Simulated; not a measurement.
# SrNbO3 (Pm-3m): relaxation of cell and atoms with r2SCAN

Aim: the relaxation of cell and atoms of SrNbO3 with r2SCAN.

Program: an electronic-structure code. These are calculated values, not measurements. Logs are shortened: lines on timing, memory, paths and dates and some standing lists are left out, and cuts for length are marked.

## Step 1: The crystal as given

Symmetry: Pm-3m, No. 221, cubic system. Conventional cell: a = 4.070 Å, b = 4.070 Å, c = 4.070 Å, α = 90.00°, β = 90.00°, γ = 90.00°. Around Nb (site symmetry m-3m) lie 6 O at 2.03 Å. Sr (site symmetry m-3m) has 12 O at 2.88 Å as nearest neighbours. O (site symmetry 4/mmm) is surrounded by 2 Nb at 2.03 Å.

The cell comes from a database or a generator and needn't be the stable form of this composition.

## Step 2: Relaxation of cell and atoms, r2SCAN

input.yaml

```yaml
crystal:
  lattice:
    - [4.0696897567, 0.0, 0.0]
    - [0.0, 4.0696897567, 0.0]
    - [0.0, 0.0, 4.0696897567]
  atoms:
    - { symbol: Nb, position: [0.0, 0.0, 0.0] }
    - { symbol: Sr, position: [0.5, 0.5, 0.5] }
    - { symbol: O, position: [0.5, 0.0, 0.0] }
    - { symbol: O, position: [0.0, 0.0, 0.5] }
    - { symbol: O, position: [0.0, 0.5, 0.0] }
hamiltonian:
  xc: r2scan
  pseudopotentials: { kind: paw }
kpoints:
  mp_grid: { grid: [7, 7, 7] }
scf:
  occupations: { method: fermi_dirac, width: 0.05 }
output:
  forces: true
  stress: true
  eigenvalues: true
relax:
  f_tol: 0.01
  max_steps: 40
  cell: { stress_tol: 0.05 }
```

Potentials or basis: built-in PAW.

Run with:

```bash
dft run input.yaml --threads 2 --pin off --max-ram 5632MiB --backend cpu --events-out ev --progress --plain --runs-dir out
```

Output:

```text
Warning: RAYON_NUM_THREADS=2 ignored (pool sized by the plan → 2); use --threads N
Engine: dft, x86_64-unknown-linux-gnu
Pseudopotentials: kind: paw
Pseudopotential: Nb, paw, valence charge 13, recommended cutoff 500 eV (meta_gga), Nb.paw
Pseudopotential: Sr, paw, valence charge 10, recommended cutoff 500 eV (meta_gga), Sr.paw
Pseudopotential: O, paw, valence charge 6, recommended cutoff 500 eV (meta_gga), O.paw
Functional definition: r2SCAN
  parameter k0 = 0.174
  parameter k1 = 0.065
  parameter a1 = 4.9479
  exchange = r2scan_x(k0 = k0, k1 = k1, a1 = a1)
  correlation = r2scan_c
Crystal: 5 atoms, lattice volume = 67.404 Å³
Basis set: ecut = 500 eV, 1743 PW (Γ), exchange–correlation on 120×120×120 points (64 copies of the dense FFT grid, shifted against one another)
Bands: 26, of which v1, the nominal top of the filled ones, is band 21 counted from 1 (20 counted from 0)
Symmetry: 48 space group operations
Space group: Pm-3m (ITA 221), of the structure as read, at distance tolerance 4.1e-5 Å
k-points: 20 of 343
Non-local potential: Nb, projectors of the file, l = 0: 3, l = 1: 2, l = 2: 2, l = 3: 1
Non-local potential: Sr, projectors of the file, l = 0: 3, l = 1: 2, l = 2: 2
Non-local potential: O, projectors of the file, l = 0: 2, l = 1: 2, l = 2: 1
PAW form: soft (Blöchl's): semilocal exchange-correlation on the pseudo side does not see the compensation charge
PAW frozen core: Nb, regenerated for the run's functional (the file was generated under x = pbe(κ = 0.804, μ = 0.2195149727645171), c = pbe(β = 0.06672455060314922))
PAW frozen core: Sr, regenerated for the run's functional (the file was generated under x = pbe(κ = 0.804, μ = 0.2195149727645171), c = pbe(β = 0.06672455060314922))
PAW frozen core: O, regenerated for the run's functional (the file was generated under x = pbe(κ = 0.804, μ = 0.2195149727645171), c = pbe(β = 0.06672455060314922))
PAW one-centre angular grid: Nb, 590 points (default); XC on 160 Gauss nodes
PAW one-centre angular grid: Sr, 302 points (default); XC on 160 Gauss nodes
PAW one-centre angular grid: O, 302 points (default); XC on 160 Gauss nodes
Initial density: superposition of atomic densities (neutral atoms: chi_scale 0, normalization atom), corrected by the library's trained network
Initial wavefunctions: pseudopotential atomic-orbital guess
Functional: x = r2scan, c = r2scan; τ floored in thin density (d = 2e-4 eV/Å³)
SCF iter   1: F=—  HF=-9832.082559 eV  |F-HF|=—  |Δ(HF+E_count)|=         —  Δρ=1.19e-2  dr2=1.19e-1  dr2_τ=2.27e-1  ethr=1.77e-3  ⟨swp⟩=7.3  Hψ=2636  notcnv=0
preconditioner: auto → Kerker (q_TF=auto, 2.511 Å⁻¹)  [metal: Δε(μ)=0.086 eV  Ē_g=14.247 eV  σ=0.050 eV  W_gap=0.36  n_scr=18 (ndim 8)  ℏωp=25.2 eV  f_vac=0.002  D(μ)=1.19/eV (n_scr^D=6)]
SCF iter   2: F=—  HF=-9832.164057 eV  |F-HF|=—  |Δ(HF+E_count)|=   8.15e-2  Δρ=5.63e-3  dr2=1.33e-2  dr2_τ=3.74e-3  ethr=2.90e-4  ⟨swp⟩=2.5  Hψ=1092  notcnv=0  defer=7
SCF iter   3: F=—  HF=-9832.162593 eV  |F-HF|=—  |Δ(HF+E_count)|=   1.46e-3  Δρ=2.20e-3  dr2=2.17e-3  dr2_τ=2.11e-4  ethr=3.25e-5  ⟨swp⟩=2.0  Hψ=744  notcnv=0  defer=7
SCF iter   4: F=—  HF=-9832.162480 eV  |F-HF|=—  |Δ(HF+E_count)|=   1.12e-4  Δρ=4.73e-4  dr2=1.47e-4  dr2_τ=1.39e-5  ethr=5.28e-6  ⟨swp⟩=2.9  Hψ=908  notcnv=0  defer=7
SCF iter   5: F=—  HF=-9832.162497 eV  |F-HF|=—  |Δ(HF+E_count)|=   1.72e-5  Δρ=1.16e-4  dr2=1.19e-5  dr2_τ=1.15e-6  ethr=3.58e-7  ⟨swp⟩=2.2  Hψ=825  notcnv=0  defer=7
SCF iter   6: F=—  HF=-9832.162501 eV  |F-HF|=—  |Δ(HF+E_count)|=   3.59e-6  Δρ=4.21e-5  dr2=1.49e-6  dr2_τ=1.37e-7  ethr=2.89e-8  ⟨swp⟩=2.0  Hψ=868  notcnv=0  defer=7
SCF iter   7: F=-9832.162501 eV  HF=-9832.162501 eV  |F-HF|=4.32e-8  |Δ(HF+E_count)|=   6.47e-8  Δρ=1.20e-5  dr2=8.60e-8  dr2_τ=1.01e-8  ethr=2.44e-10  ⟨swp⟩=6.6  Hψ=2806  notcnv=0
SCF 1 converged in 7 iterations: F = -9832.162501 eV  dr2 = 8.60e-8
relax step   1: F+E_penalty+E_count = -9832.16250104 eV  Δ(F+E_penalty+E_count) = +0.000e0 eV  max|allowed force component| = 4.702e-29 eV/Å  Δτ_max = 0.0000 Å  P = -4.408 GPa  Ω = 67.404 Å³  (7 SCF iters, dr2 threshold 1.00e-7 eV, accepted)
Crystal: 5 atoms, lattice volume = 65.292 Å³
[... 28 lines left out ...]
preconditioner: auto → Kerker (q_TF=auto, 2.522 Å⁻¹)  [metal: Δε(μ)=0.089 eV  Ē_g=14.234 eV  σ=0.050 eV  W_gap=0.37  n_scr=18 (ndim 8)  ℏωp=25.5 eV  f_vac=0.003  D(μ)=1.17/eV (n_scr^D=6)]
SCF iter   2: F=—  HF=-9832.186276 eV  |F-HF|=—  |Δ(HF+E_count)|=   3.62e-6  Δρ=1.28e-5  dr2=7.09e-8  dr2_τ=3.25e-9  ethr=3.97e-10  ⟨swp⟩=2.0  Hψ=940  notcnv=0
SCF iter   3: F=—  HF=-9832.186276 eV  |F-HF|=—  |Δ(HF+E_count)|=   2.85e-9  Δρ=9.41e-6  dr2=4.50e-8  dr2_τ=9.43e-9  ethr=1.73e-10  ⟨swp⟩=2.0  Hψ=833  notcnv=0
SCF iter   4: F=-9832.186276 eV  HF=-9832.186276 eV  |F-HF|=1.37e-9  |Δ(HF+E_count)|=   9.50e-9  Δρ=2.24e-6  dr2=2.41e-9  dr2_τ=2.63e-10  ethr=2.10e-11  ⟨swp⟩=3.2  Hψ=2023  notcnv=0
SCF 4 converged in 4 iterations: F = -9832.186276 eV  dr2 = 2.41e-9
relax step   4: F+E_penalty+E_count = -9832.18627613 eV  Δ(F+E_penalty+E_count) = -1.312e-5 eV  max|allowed force component| = 1.050e-29 eV/Å  Δτ_max = 0.0000 Å  P = -0.000 GPa  Ω = 65.767 Å³  energy of the carried Pulay correction = +7.539e-4 eV  (4 SCF iters, dr2 threshold 8.60e-9 eV, accepted)
Initial wavefunctions: pseudopotential atomic-orbital guess (no wavefunctions were taken with the density)
iter 1 solved again at ethr=1.26e-6 eV; its pass at ethr=3.10e-3 eV (dr2=5.17e-4 eV) is discarded
SCF iter   1: F=—  HF=-9832.185508 eV  |F-HF|=—  |Δ(HF+E_count)|=         —  Δρ=7.41e-5  dr2=3.52e-7  dr2_τ=2.09e-6  ethr=1.26e-6  ⟨swp⟩=3.5  Hψ=4034  notcnv=0
eigensolver tolerance schedule: the retry pair's looser diagonalisation over-reported the residual by 1466.76 of it (diagonalisation noise at 1.48 of the residual, at the tolerance the schedule requests for it); recorded, not acted on — ethr = c·dr2/N_el stays at c = 1.0e-1
SCF iter   2: F=—  HF=-9832.185511 eV  |F-HF|=—  |Δ(HF+E_count)|=   3.34e-6  Δρ=3.95e-5  dr2=1.04e-7  dr2_τ=1.23e-7  ethr=8.59e-10  ⟨swp⟩=3.0  Hψ=1142  notcnv=0
SCF iter   3: F=—  HF=-9832.185512 eV  |F-HF|=—  |Δ(HF+E_count)|=   1.86e-7  Δρ=3.77e-6  dr2=6.00e-9  dr2_τ=3.08e-9  ethr=2.52e-10  ⟨swp⟩=2.1  Hψ=858  notcnv=0
SCF iter   4: F=—  HF=-9832.185512 eV  |F-HF|=—  |Δ(HF+E_count)|=  5.71e-10  Δρ=9.48e-7  dr2=3.41e-10  dr2_τ=1.48e-10  ethr=1.46e-11  ⟨swp⟩=2.1  Hψ=764  notcnv=0
SCF iter   5: F=-9832.185512 eV  HF=-9832.185512 eV  |F-HF|=1.82e-12  |Δ(HF+E_count)|=  1.31e-10  Δρ=1.39e-7  dr2=1.11e-11  dr2_τ=1.72e-11  ethr=1.00e-12  ⟨swp⟩=6.7  Hψ=2377  notcnv=0
SCF 5 converged in 5 iterations: F = -9832.185512 eV  dr2 = 1.11e-11
relax step   5: F+E_penalty+E_count = -9832.18551167 eV  Δ(F+E_penalty+E_count) = +7.645e-4 eV  max|allowed force component| = 5.995e-30 eV/Å  Δτ_max = 0.0000 Å  P = +0.006 GPa  Ω = 65.767 Å³  stress off target by 6.14e-3 GPa  SCF on the basis re-selected at this cell (its energy is not comparable with the rows above)  (5 SCF iters)
basis re-selected at this cell: Δ(F+E_penalty+E_count) = +7.645e-4 eV, ΔP = +0.007 GPa vs the last step (what re-selecting the basis moved, of the pressure what is left beyond the Pulay correction that the steps carried, after the strain that the cell walked since its last selection, with what the two solves' SCF thresholds leave and, on support functions, any second-order correction that the steps lacked; it is no measure of the basis error at this ecutwfc). This SCF's stress stands 6.14e-3 GPa from its target on what of the cell is left free (relax.cell.stress_tol is 5.00e-2 GPa) and its largest allowed force component is 6.00e-30 eV/Å (relax.f_tol is 1.00e-2 eV/Å): within both
SCF converged after 5 iterations
Free energy (F): -9832.185512 eV
Harris-Foulkes:  -9832.185512 eV  (|F-HF|=1.82e-12)
Internal energy: -9832.176442 eV  (E = F + TS)
E sigma→0 (E₀):  -9832.180977 eV
Entropy (-TS):   -0.009069 eV (-1.814 meV/atom)
Fermi energy:    13.571977 eV
--- Per-component energies (eV) ---
  E_band       = -196.914477
  E_kinetic    = 1171.894847
  E_local      = -2448.100832  (includes V_loc(G=0)·N_el)
  E_nonlocal   = 459.124085
  E_hartree    = 784.848058
  E_xc         = -556.470582
  E_vxc        = -735.154064  (∫ρ·V_xc dr)
  E_paw        = -6284.625026  (= ΣΔE_a)
  E_vpaw       = -258.915935  (= ΣTr[D̂ρ^β])
  E_aug_tail   = 0.002982  (compensation charges beyond the density's cutoff)
  E_vtau       = 44.538258  (kinetic-family band-sum trace: ∫τ·v_τ [+ j·A + Jᵃ·Aᵃ] dr)
  E_ewald      = -2958.415684
  E_core_change = -0.434290  (= ΣΔE_core)
  E_smearing   = -0.009069  (= −TS)
  E_closure    = -0.000000  (closes the sum)
  Σ components = -9832.185512   (vs F -9832.185512, Δ=0.00e0)
--- Forces (eV/Å), atoms counted from 1 ---
  atom   1  Nb     0.00000000     0.00000000     0.00000000
  atom   2  Sr     0.00000000     0.00000000     0.00000000
  atom   3  O      0.00000000     0.00000000     0.00000000
  atom   4  O     -0.00000000     0.00000000     0.00000000
  atom   5  O     -0.00000000    -0.00000000     0.00000000
  max |Σ_I F_I| component: 5.92e-30 eV/Å
--- Stress (GPa, compression-positive) ---
        0.006135       0.000000       0.000000
        0.000000       0.006135       0.000000
        0.000000       0.000000       0.006135
  P = ⅓ Tr σ = 0.0061 GPa (0.061 kbar)
--- Band table (eV; the first three rows and the last of 20) ---
  k-point 0: bands = ["-45.0750", "-24.3274", "-20.5315", "-20.5315", "-20.5315", "-8.3610", "-7.8652", "-7.8652", "-5.6831", "-5.6831", "-5.6831", "7.4448", "7.4448", "7.4448", "8.4643", "8.4643", "8.4643", "9.1671", "9.1671", "9.1671", "12.4777", "12.4777", "12.4777", "15.5235", "15.5235", "15.7443"]
  k-point 1: bands = ["-45.0746", "-24.3254", "-20.5646", "-20.5304", "-20.5304", "-8.3556", "-7.8601", "-7.7557", "-5.6782", "-5.6782", "-5.6072", "7.1211", "7.4033", "7.4033", "8.2293", "8.2293", "8.3268", "8.5424", "9.0907", "9.0907", "12.5254", "12.9921", "12.9921", "15.8146", "15.8351", "16.1751"]
  k-point 2: bands = ["-45.0735", "-24.3210", "-20.6377", "-20.5279", "-20.5279", "-8.4383", "-7.8491", "-7.3770", "-5.6673", "-5.6673", "-5.4494", "6.1457", "7.3117", "7.3117", "7.7284", "7.7721", "7.7721", "8.0450", "9.0015", "9.0015", "12.6384", "14.0627", "14.0627", "16.5135", "16.5305", "16.7126"]
  k-point 19: bands = ["-45.0679", "-24.2918", "-20.6893", "-20.6890", "-20.6890", "-7.0868", "-7.0010", "-7.0010", "-5.8354", "-5.8354", "-5.7595", "5.1294", "5.1294", "5.6368", "5.7884", "5.8654", "5.8654", "9.4575", "9.4575", "9.5270", "16.0206", "16.1187", "16.1187", "17.1707", "17.1707", "17.2772"]
--- Relaxed structure (4 steps of the walk, 4 accepted, 1 SCFs on fresh bases) ---
  F+E_penalty+E_count = -9832.18551167 eV   max|allowed force component| = 5.995e-30 eV/Å   (the final SCF, on the basis selected at the relaxed cell)
  cell:  # Å, volume = 65.7669 Å³
    - [4.0364771130983454, -7.0617431294198645e-34, 1.925929944387236e-34]
    - [-4.4938365369035515e-34, 4.0364771130983454, 4.49383653690355e-34]
    - [1.925929944387236e-34, 4.49383653690355e-34, 4.0364771130983454]
  atoms:
    - { symbol: Nb, position: [-3.4073102444143105e-34, 1.514360108628364e-34, 6.309833785950743e-36] }
    - { symbol: Sr, position: [0.5, 0.5, 0.5] }
    - { symbol: O, position: [0.5, -2.4292860075909624e-34, 6.309833785948949e-36] }
    - { symbol: O, position: [1.956048473644973e-34, 9.464750678936457e-36, 0.5] }
    - { symbol: O, position: [-2.523933514379714e-35, 0.5, 6.309833785951426e-36] }
```

Wall time 24 s (2 threads of Intel Xeon at 2.50GHz (Skylake/Cascade Lake), shared host); peak memory 0.52 GiB.

Results:

```yaml
Free_energy: -9832.1855 eV
Relaxed_volume: 13.15 Å³/atom
Relaxed_cell: a = 4.036 Å, b = 4.036 Å, c = 4.036 Å, α = 90.00°, β = 90.00°, γ = 90.00°
Space_group_after_relaxing_to_0.05_Å: Pm-3m (No. 221)
Energy_gained_by_relaxing: 4.6 meV/atom
Ionic_steps: 5
Pressure_after_relaxing: 0.0 GPa
Band_gap_on_the_k_mesh: none (metal or under the smearing width)
```

The path:
```csv
step,energy change (eV),largest force (eV/Å),volume (Å³)
1,0.0000,0.0000,67.40
2,-0.0219,0.0000,65.29
3,-0.0238,0.0000,65.79
4,-0.0238,0.0000,65.77
5,-0.0230,0.0000,65.77
```

Final structure:
```
Nb Sr O
1.0
     4.03648    0.00000    0.00000
     0.00000    4.03648    0.00000
     0.00000    0.00000    4.03648
Nb Sr O
1 1 3
Cartesian
  0.0000 0.0000 0.0000
  2.0182 2.0182 2.0182
  2.0182 0.0000 0.0000
  0.0000 0.0000 2.0182
  0.0000 2.0182 0.0000
```

Levels at points of the mesh, in eV from the Fermi level:
```csv
k point,band 17,band 18,band 19,band 20,band 21,band 22,band 23,band 24
"(0.00, 0.00, 0.00)",-5.11,-4.40,-4.40,-4.40,-1.09,-1.09,-1.09,1.95
```

Caveat: the plane-wave basis is chosen anew once the cell has moved, so the energies of steps on either side of that aren't comparable; an odd number of electrons without spin polarisation forces a metal; a magnetic or distorted state may lie lower; the PAW data sets come from PBE, with cores solved anew for the run's functional, which leaves a small shift of forces and pressure.
